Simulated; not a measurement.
# LiWN2 under changes of volume

One of the cells (10.256 Å³/atom); the others are scaled copies at fixed shape and fractional positions:

```
W N Li
1.0
     1.48045    0.85474    5.40335
    -1.48045    0.85474    5.40335
     0.00000   -1.70947    5.40335
W N Li
1 2 1
Cartesian
  0.0000 0.0000 0.0537
  0.0000 0.0000 6.6707
  0.0000 0.0000 9.6624
  0.0000 0.0000 13.4397
```

The cell comes from a database or a generator and needn't be the stable form of this composition.

- Program: an electronic-structure code
- Functional: PBE
- Potentials or basis: built-in PAW
- Cutoff: 420 eV (not typed: the program's choice for these potentials)
- k mesh: 10 × 10 × 10
- Occupations: fermi-dirac, width 0.05 eV
- Spin: no spin polarisation

| volume (Å³/atom) | energy over the lowest point (meV/atom) | pressure (GPa) | largest force (eV/Å) |
| --- | --- | --- | --- |
| 9.641 | 22.26 | 14.6 | 0.909 |
| 9.846 | 7.58 | 8.5 | 0.518 |
| 10.051 | 0.43 | 2.9 | 0.160 |
| 10.256 | 0.00 | -2.1 | 0.173 |
| 10.461 | 5.64 | -6.6 | 0.479 |
| 10.666 | ? | ? | ? |
| 10.871 | 32.69 | -14.2 | 1.019 |

Question: What does the run at 10.666 Å³/atom give?

Answer: Energy over the lowest point 16.73 meV/atom; pressure -10.6 GPa; largest force 0.760 eV/Å.

Worked out: A Birch-Murnaghan fit of order 3 (a polynomial in V^(-2/3)) to the other rows has its minimum at 10.17 Å³/atom with B0 = V·E''(V) = 246 GPa and B' = 4.3 at fixed shape and positions, which overstates the stiffness. It gives 16.72 meV/atom at 10.666 Å³/atom, against the run's 16.73, and -dE/dV = -10.6 GPa, against -10.6.

Energies are extrapolated to zero smearing.

Caveats: forces of over 1 eV/Å show positions far from the minimum, so gaps and moduli don't describe the material at rest (some runs).

Run times: 7 timed runs behind this (PBE single point; inputs of 4 atoms) needed 3.4 to 6 s of wall time each (median 3.6 s), on 2 threads of Intel Xeon at 2.7 GHz. Launch command: `dft run input.yaml --threads 2 --pin off --max-ram 5120MiB --backend cpu --events-out ev --progress --plain --runs-dir out`. The hosts were shared with other jobs. The program was a development build.
